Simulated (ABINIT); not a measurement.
# GaAs (Pmm2) in ABINIT: settings compared, part 2 of 2

ABINIT 10.8.3 (patched build). The steps go on from the part before.

**3. Single point, LDA**

Input file run.abi:

```
pp_dirpath "./"
pseudos "As.GGA_PBE-JTH.xml, Ga.GGA_PBE-JTH.xml"

acell 5.0551364361 9.9578702397 5.3329960963
rprim
     1.0000000000     0.0000000000     0.0000000000
     0.0000000000     1.0000000000     0.0000000000
     0.0000000000     0.0000000000     1.0000000000
ntypat 2
znucl 33 31
natom 2
typat 1 2
xred
     0.0000000000     0.0000000000     0.0006130000
     0.0000000000     0.5000000000     0.6493870000
chkprim 0
chksymtnons 0
tolsym 1.0e-6

ecut 544.227725 eV
pawecutdg 40.0

kptopt 1
ngkpt 10 5 9
nshiftk 1
shiftk 0.0 0.0 0.0

ixc 7

nband 18
occopt 3
tsmear 0.05 eV

nstep 100
tolvrs 1.0e-9

iomode 3
prtwf 0
prtden 0
prteig 0
prtebands 0
enunit 2
```

Potentials or basis: JTH PAW PBE v2.0.

On the command line:

```
abinit run.abi > log 2>&1
```

run.abo:

```text
.Version 10.8.3 of ABINIT
 Symmetries : space group Pm m 2 (# 25); Bravais oP (primitive ortho.)
================================================================================
 Values of the parameters that define the memory need of the present run
     intxc =       0    ionmov =       0      iscf =      17    lmnmax =      18
     lnmax =       6     mgfft =      45  mpssoang =       3    mqgrid =    3001
     natom =       2  nloc_mem =       2    nspden =       1   nspinor =       1
    nsppol =       1      nsym =       4    n1xccc =       1    ntypat =       2
    occopt =       3   xclevel =       1
       mpw =        1162          nfft =       25920          nkpt =          90
 PAW method is used; the additional fine FFT grid is defined by:
   mgfftf=        60    nfftf =     57600
================================================================================
================================================================================

--------------------------------------------------------------------------------
------------- Echo of variables that govern the present computation ------------
--------------------------------------------------------------------------------
 -outvars: echo values of preprocessed input variables --------
            acell      5.0551364361E+00  9.9578702397E+00  5.3329960963E+00 Bohr
              amu      7.49215900E+01  6.97230000E+01
          chkprim           0
      chksymtnons           0
             ecut      2.00000000E+01 Hartree
           enunit           2
                       outvar_i_n : Printing only first  50 k-points.
              ixc           7
                       outvar_i_n : Printing only first  50 k-points.
         kptrlatt       10    0    0      0    5    0      0    0    9
          kptrlen      4.79969649E+01
            natom           2
            nband          18
            ngfft          24      45      24
          ngfftdg          30      60      32
             nkpt          90
            nstep         100
             nsym           4
           ntypat           2
                       prtocc : prtvol=0, do not print more k-points.
           occopt           3
        pawecutdg      4.00000000E+01 Hartree
           prtden           0
        prtebands           0
           prteig           0
            prtwf           0
          spgroup          25
           tolsym      1.00000000E-06
           tolvrs      1.00000000E-09
           tsmear      1.83746611E-03 Hartree
            typat      1  2
           useylm           1
                       outvars : Printing only first  50 k-points.
           xangst      0.0000000000E+00  0.0000000000E+00  1.7299472988E-03
                       0.0000000000E+00  2.6347389982E+00  1.8326350515E+00
            xcart      0.0000000000E+00  0.0000000000E+00  3.2691266070E-03
                       0.0000000000E+00  4.9789351199E+00  3.4631783360E+00
             xred      0.0000000000E+00  0.0000000000E+00  6.1300000000E-04
                       0.0000000000E+00  5.0000000000E-01  6.4938700000E-01
            znucl       33.00000   31.00000

================================================================================

 chkinp: Checking input parameters for consistency.

================================================================================
== DATASET  1 ==================================================================

--- !DatasetInfo
iteration_state: {dtset: 1, }
dimensions: {natom: 2, nkpt: 90, mband: 18, nsppol: 1, nspinor: 1, nspden: 1, mpw: 1162, }
cutoff_energies: {ecut:  20.0, pawecutdg:  40.0, }
electrons: {nelect:   2.80000000E+01, charge:   0.00000000E+00, occopt:   3.00000000E+00, tsmear:   1.83746611E-03, }
meta: {optdriver: 0, ionmov: 0, optcell: 0, iscf: 17, paral_kgb: 0, }
...

 Exchange-correlation functional for the present dataset will be:
  LDA: Perdew-Wang 92 LSD fit to Ceperley-Alder data - ixc=7
  J.P.Perdew and Y.Wang, PRB 45, 13244 (1992)
[... 92 lines left out ...]

 Integrated electronic density in atomic spheres:
 ------------------------------------------------
 Atom  Sphere_radius  Integrated_density
    1        2.10392         12.55728727
    2        2.10359         11.00636183

================================================================================

 ----iterations are completed or convergence reached----

 Mean square residual over all n,k,spin=   11.340E-08; max=  13.362E-05
 reduced coordinates (array xred) for    2 atoms
       0.000000000000      0.000000000000      0.000613000000
       0.000000000000      0.500000000000      0.649387000000
 rms dE/dt=  5.8571E-03; max dE/dt=  1.0201E-02; dE/dt below (all hartree)
    1       0.000000000000      0.000000000000      0.010200799637
    2       0.000000000000      0.000000000000     -0.010088582806

 cartesian coordinates (angstrom) at end:
    1      0.00000000000000     0.00000000000000     0.00172994729882
    2      0.00000000000000     2.63473899820178     1.83263505145452

 cartesian forces (hartree/bohr) at end:
    1     -0.00000000000000    -0.00000000000000    -0.00190224988705
    2     -0.00000000000000    -0.00000000000000     0.00190224988705
 frms,max,avg= 1.0982645E-03 1.9022499E-03   0.000E+00  0.000E+00 -1.052E-05 h/b

 cartesian forces (eV/Angstrom) at end:
    1     -0.00000000000000    -0.00000000000000    -0.09781762211507
    2     -0.00000000000000    -0.00000000000000     0.09781762211507
 frms,max,avg= 5.6475030E-02 9.7817622E-02   0.000E+00  0.000E+00 -5.410E-04 e/A
 length scales=  5.055136436100  9.957870239700  5.332996096300 bohr
              =  2.675062998175  5.269477996404  2.822099998082 angstroms
 Fermi (or HOMO) energy (hartree) =   0.20421   Average Vxc (hartree)=  -0.37105
 Eigenvalues (hartree) for nkpt=  90  k points:
 kpt#   1, nband= 18, wtk=  0.00222, kpt=  0.0000  0.0000  0.0000 (reduced coord)
  -1.11232   -1.10925   -1.10895   -1.10849   -1.10801   -0.35048   -0.34615   -0.33695
  -0.33449   -0.33264   -0.29839   -0.07913    0.00589    0.34477    0.40897    0.45919
   0.49205    0.57774
      occupation numbers for kpt#   1
   2.00000    2.00000    2.00000    2.00000    2.00000    2.00000    2.00000    2.00000
   2.00000    2.00000    2.00000    2.00000    2.00000    0.00000    0.00000    0.00000
   0.00000    0.00000
 prteigrs : prtvol=0 or 1, do not print more k-points.

 Fermi (or HOMO) energy (eV) =   5.55687   Average Vxc (eV)= -10.09672
 Eigenvalues (   eV  ) for nkpt=  90  k points:
 kpt#   1, nband= 18, wtk=  0.00222, kpt=  0.0000  0.0000  0.0000 (reduced coord)
 -30.26785  -30.18416  -30.17617  -30.16356  -30.15062   -9.53714   -9.41911   -9.16887
  -9.10206   -9.05161   -8.11949   -2.15324    0.16027    9.38165   11.12869   12.49523
  13.38942   15.72104
 prteigrs : prtvol=0 or 1, do not print more k-points.

--- !EnergyTerms
iteration_state     : {dtset: 1, }
comment             : Components of total free energy in Hartree
kinetic             :  8.80964818502336E+00
hartree             :  5.33576397597926E+01
xc                  : -3.73178132996071E+00
Ewald energy        : -1.09408505030188E+02
psp_core            :  4.90766984733766E+00
local_psp           : -1.44948271891016E+02
PAW spherical_terms : -2.24472346404462E+00
internal            : -1.93258323923055E+02
'-kT*entropy'       : -2.92975994886103E-04
total_energy        : -1.93258616899050E+02
total_energy_eV     : -5.25883486980413E+03
...

--- !EnergyTermsDC
iteration_state     : {dtset: 1, }
comment             : '"Double-counting" decomposition of free energy'
band_energy         : -1.44300637093979E+01
Ewald energy        : -1.09408505030188E+02
psp_core            :  4.90766984733766E+00
xc_dc               : -5.22951858524193E+01
PAW spherical_terms : -2.20322298962600E+01
internal            : -1.93258314640928E+02
'-kT*entropy'       : -2.92975994886103E-04
total_energy_dc     : -1.93258607616922E+02
total_energy_dc_eV  : -5.25883461722456E+03
...

--- !EnergyTermsWithPAWCore
iteration_state     : {dtset: 1, }
comment             : 'Components of total free energy, including PAW core contributions'
Total energy        : -4.19919775833242E+03
Total energy DC     : -4.19919774905029E+03
Total energy (eV)   : -1.14265992125241E+05
Total energy DC (eV): -1.14265991872661E+05
...

 Cartesian components of stress tensor (hartree/bohr^3)
  sigma(1 1)=  2.29082106E-04  sigma(3 2)=  0.00000000E+00
  sigma(2 2)=  1.42077683E-04  sigma(3 1)=  0.00000000E+00
  sigma(3 3)=  1.53088995E-04  sigma(2 1)=  0.00000000E+00

-Cartesian components of stress tensor (GPa)         [Pressure= -5.1413E+00 GPa]
- sigma(1 1)=  6.73982826E+00  sigma(3 2)=  0.00000000E+00
- sigma(2 2)=  4.18006975E+00  sigma(3 1)=  0.00000000E+00
- sigma(3 3)=  4.50403375E+00  sigma(2 1)=  0.00000000E+00

== END DATASET(S) ==============================================================
================================================================================

 -outvars: echo values of variables after computation  --------
            acell      5.0551364361E+00  9.9578702397E+00  5.3329960963E+00 Bohr
           etotal     -1.9325860762E+02
            fcart     -0.0000000000E+00 -0.0000000000E+00 -1.9022498871E-03
                      -0.0000000000E+00 -0.0000000000E+00  1.9022498871E-03
           strten      2.2908210647E-04  1.4207768299E-04  1.5308899540E-04
                       0.0000000000E+00  0.0000000000E+00  0.0000000000E+00
           xangst      0.0000000000E+00  0.0000000000E+00  1.7299472988E-03
                       0.0000000000E+00  2.6347389982E+00  1.8326350515E+00
             xred      0.0000000000E+00  0.0000000000E+00  6.1300000000E-04
                       0.0000000000E+00  5.0000000000E-01  6.4938700000E-01
 Calculation completed.
```

Results:

```
Free energy                                           : -5258.8346 eV
Pressure                                              : -5.1 GPa
Largest force                                         : 0.098 eV/Å
Band gap on the k mesh                                : none (metal or under the smearing width)
Valence electrons inside the program's atomic spheres : As 12.56; Ga 11.01
```

Forces in eV/Å, atoms in the order of the input:
```
As   0.000  0.000 -0.098
Ga   0.000  0.000  0.098
```

Stress tensor (GPa, compression positive):
```
-6.74  0.00  0.00
 0.00 -4.18  0.00
 0.00  0.00 -4.50
```

Caveat: the PAW data sets were made with another functional, which shifts forces and pressure a little.
